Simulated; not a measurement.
A plane-wave DFT run (scalar-relativistic PAW potentials unless the input names others): input and command.

```yaml
crystal:
  lattice:
    - [4.5102852687, 0.0, 0.0]
    - [-2.2551426344, 3.906021621, 0.0]
    - [0.0, 0.0, 6.1860283949]
  atoms:
    - { symbol: Ba, position: [0.6666666667, 0.3333333333, 0.75] }
    - { symbol: Ba, position: [0.3333333333, 0.6666666667, 0.25] }
    - { symbol: H, position: [0.3333333333, 0.6666666667, 0.75] }
    - { symbol: H, position: [0.6666666667, 0.3333333333, 0.25] }
    - { symbol: H, position: [0.0, 0.0, 0.5] }
    - { symbol: H, position: [0.0, 0.0, 0.0] }
basis:
  ecutwfc: 420
kpoints:
  mp_grid: { grid: [6, 6, 6] }
hamiltonian:
  xc: pbe
scf:
  occupations: { method: gaussian, width: 0.02 }
  mixing: { preconditioner: kerker_dos }
output:
  forces: true
  eigenvalues: true
  stress: true
relax:
  adjacent_minimum: "off"
  f_tol: 0.005
  max_steps: 30
  cell: { stress_tol: 0.1, fix: [volume] }
  max_displacement: 0.1
```

```bash
dft run input.yaml --threads 2 --pin off --max-ram 5120MiB --backend cpu --events-out ev --progress --plain --runs-dir out
```

Abridged log:
```
Basis set: ecut = 420 eV, 2151 PW (Γ), exchange–correlation on 64×64×90 points (8 copies of the dense FFT grid, shifted against one another)
Bands: 18, of which v1, the nominal top of the filled ones, is band 12 counted from 1 (11 counted from 0)
Symmetry: 24 space group operations
k-points: 28 of 216
SCF iter   1: F=—  HF=-11965.460591 eV  |F-HF|=—  |Δ(HF+E_count)|=         —  Δρ=1.29e-3  dr2=1.57e-3  ethr=1.77e-3  ⟨swp⟩=8.2  Hψ=3325  notcnv=0
SCF iter   2: F=—  HF=-11965.462461 eV  |F-HF|=—  |Δ(HF+E_count)|=   1.87e-3  Δρ=6.52e-4  dr2=2.50e-4  ethr=6.54e-6  ⟨swp⟩=2.0  Hψ=1155  notcnv=0  defer=45
SCF iter   3: F=—  HF=-11965.463145 eV  |F-HF|=—  |Δ(HF+E_count)|=   6.84e-4  Δρ=1.83e-4  dr2=2.13e-5  ethr=1.04e-6  ⟨swp⟩=2.0  Hψ=808  notcnv=0  defer=45
SCF iter   4: F=—  HF=-11965.463205 eV  |F-HF|=—  |Δ(HF+E_count)|=   5.99e-5  Δρ=2.50e-5  dr2=5.43e-7  ethr=8.86e-8  ⟨swp⟩=2.0  Hψ=751  notcnv=0  defer=45
SCF iter   5: F=-11965.463205 eV  HF=-11965.463205 eV  |F-HF|=2.71e-8  |Δ(HF+E_count)|=   7.50e-7  Δρ=6.40e-6  dr2=2.56e-8  ethr=2.26e-9  ⟨swp⟩=2.0  Hψ=767  notcnv=0  defer=45
SCF iter   6: F=-11965.463205 eV  HF=-11965.463205 eV  |F-HF|=2.06e-9  |Δ(HF+E_count)|=   3.20e-8  Δρ=1.22e-6  dr2=6.47e-10  ethr=1.07e-10  ⟨swp⟩=7.4  Hψ=2505  notcnv=0
SCF 1 converged in 6 iterations: F = -11965.463205 eV  dr2 = 6.47e-10
relax step   1: F+E_penalty+E_count = -11965.46320538 eV  Δ(F+E_penalty+E_count) = +0.000e0 eV  max|allowed force component| = 8.712e-17 eV/Å  Δτ_max = 0.0000 Å  P = -1.708 GPa  Ω = 108.981 Å³  fix = [volume]  reactions: volume -1.708 GPa (6 SCF iters, dr2 threshold 1.00e-7 eV, accepted)
Basis set: ecut = 420 eV, 2139 PW (Γ), exchange–correlation on 64×64×90 points (8 copies of the dense FFT grid, shifted against one another)
Initial density: handed on by an earlier stage of this run
Initial wavefunctions: those handed on with the density
SCF iter   1: F=—  HF=-11965.464955 eV  |F-HF|=—  |Δ(HF+E_count)|=         —  Δρ=4.39e-4  dr2=2.20e-4  ethr=9.58e-7  ⟨swp⟩=2.2  Hψ=3872  notcnv=0
SCF iter   2: F=—  HF=-11965.464947 eV  |F-HF|=—  |Δ(HF+E_count)|=   8.02e-6  Δρ=1.87e-4  dr2=3.56e-5  ethr=9.18e-7  ⟨swp⟩=2.0  Hψ=580  notcnv=0
SCF iter   3: F=—  HF=-11965.464960 eV  |F-HF|=—  |Δ(HF+E_count)|=   1.28e-5  Δρ=3.88e-5  dr2=1.27e-6  ethr=1.48e-7  ⟨swp⟩=2.7  Hψ=825  notcnv=0
SCF iter   4: F=-11965.464960 eV  HF=-11965.464960 eV  |F-HF|=1.57e-8  |Δ(HF+E_count)|=   7.89e-7  Δρ=5.66e-6  dr2=3.35e-8  ethr=1.39e-9  ⟨swp⟩=6.5  Hψ=2493  notcnv=0
SCF 2 converged in 4 iterations: F = -11965.464960 eV  dr2 = 3.35e-8
relax step   2: F+E_penalty+E_count = -11965.46496042 eV  Δ(F+E_penalty+E_count) = -1.755e-3 eV  max|allowed force component| = 9.864e-17 eV/Å  Δτ_max = 0.0000 Å  P = -1.583 GPa  Ω = 108.981 Å³  energy of the carried Pulay correction = -1.301e-5 eV  fix = [volume]  reactions: volume -1.583 GPa (4 SCF iters, dr2 threshold 3.34e-7 eV, accepted)
Initial wavefunctions: pseudopotential atomic-orbital guess (no wavefunctions were taken with the density)
SCF iter   1: F=—  HF=-11965.464916 eV  |F-HF|=—  |Δ(HF+E_count)|=         —  Δρ=4.60e-5  dr2=9.97e-8  ethr=1.61e-7  ⟨swp⟩=3.2  Hψ=4828  notcnv=0
SCF iter   2: F=—  HF=-11965.464943 eV  |F-HF|=—  |Δ(HF+E_count)|=   2.67e-5  Δρ=2.31e-5  dr2=2.36e-8  ethr=4.16e-10  ⟨swp⟩=2.1  Hψ=838  notcnv=0
SCF iter   3: F=—  HF=-11965.464953 eV  |F-HF|=—  |Δ(HF+E_count)|=   9.64e-6  Δρ=1.37e-6  dr2=6.02e-10  ethr=9.83e-11  ⟨swp⟩=2.0  Hψ=779  notcnv=0
SCF iter   4: F=-11965.464953 eV  HF=-11965.464953 eV  |F-HF|=6.18e-10  |Δ(HF+E_count)|=   2.48e-8  Δρ=2.05e-7  dr2=1.05e-11  ethr=1.00e-12  ⟨swp⟩=5.4  Hψ=1995  notcnv=0
SCF 3 converged in 4 iterations: F = -11965.464953 eV  dr2 = 1.05e-11
SCF converged after 4 iterations
Free energy (F): -11965.464953 eV
Harris-Foulkes:  -11965.464953 eV  (|F-HF|=6.18e-10)
Internal energy: -11965.464953 eV  (E = F + TS)
E sigma→0 (E₀):  -11965.464953 eV
Fermi energy:    6.600209 eV
--- Forces (eV/Å), atoms counted from 1 ---
  atom   1  Ba     0.00000000     0.00000000     0.00000000
  atom   2  Ba     0.00000000     0.00000000     0.00000000
  atom   3  H      0.00000000     0.00000000     0.00000000
  atom   4  H      0.00000000     0.00000000     0.00000000
  atom   5  H      0.00000000     0.00000000     0.00000000
  atom   6  H      0.00000000     0.00000000     0.00000000
--- Stress (GPa, compression-positive) ---
       -1.630889       0.000000       0.000000
        0.000000      -1.630889       0.000000
        0.000000       0.000000      -1.487570
  P = ⅓ Tr σ = -1.5831 GPa (-15.831 kbar)
--- Relaxed structure (2 steps of the walk, 2 accepted, 1 SCFs on fresh bases) ---
  F+E_penalty+E_count = -11965.46495275 eV   max|allowed force component| = 7.722e-17 eV/Å   (the final SCF, on the basis selected at the relaxed cell)
  cell:  # Å, volume = 108.9809 Å³
    - [4.49318089, 0.0, 0.0]
    - [-2.24659044, 3.89120880, 0.0]
    - [0.0, 0.0, 6.23321523]
  atoms:
    - { symbol: Ba, position: [0.66666666, 0.33333333, 0.75000000] }
    - { symbol: Ba, position: [0.33333333, 0.66666666, 0.25] }
    - { symbol: H, position: [0.33333333, 0.66666666, 0.75000000] }
    - { symbol: H, position: [0.66666666, 0.33333333, 0.25] }
    - { symbol: H, position: [0.0, 0.0, 0.5] }
    - { symbol: H, position: [0.0, 0.0, 0.0] }
```

Apart from outputs and empty bands, the input differs from a reference run on usual settings in scf.mixing.preconditioner: not typed → "kerker_dos"; relax.f_tol: 0.01 → 0.005; relax.max_displacement: not typed → 0.1. The reference, at the same start, ended its own course with pressure -1.58 GPa, largest force 0.000 eV/Å, gap on the mesh 1.71 eV. This run converged in 14 SCF iterations over all its steps (reference: 14) with an energy at zero smearing within 0.01 meV/atom of the reference's, pressure -1.58 GPa, largest force 0.000 eV/Å, gap on the mesh 1.71 eV.

The run took 5.3 s on 2 threads of Arm Neoverse V2, on a shared host, peak memory 0.38 GiB.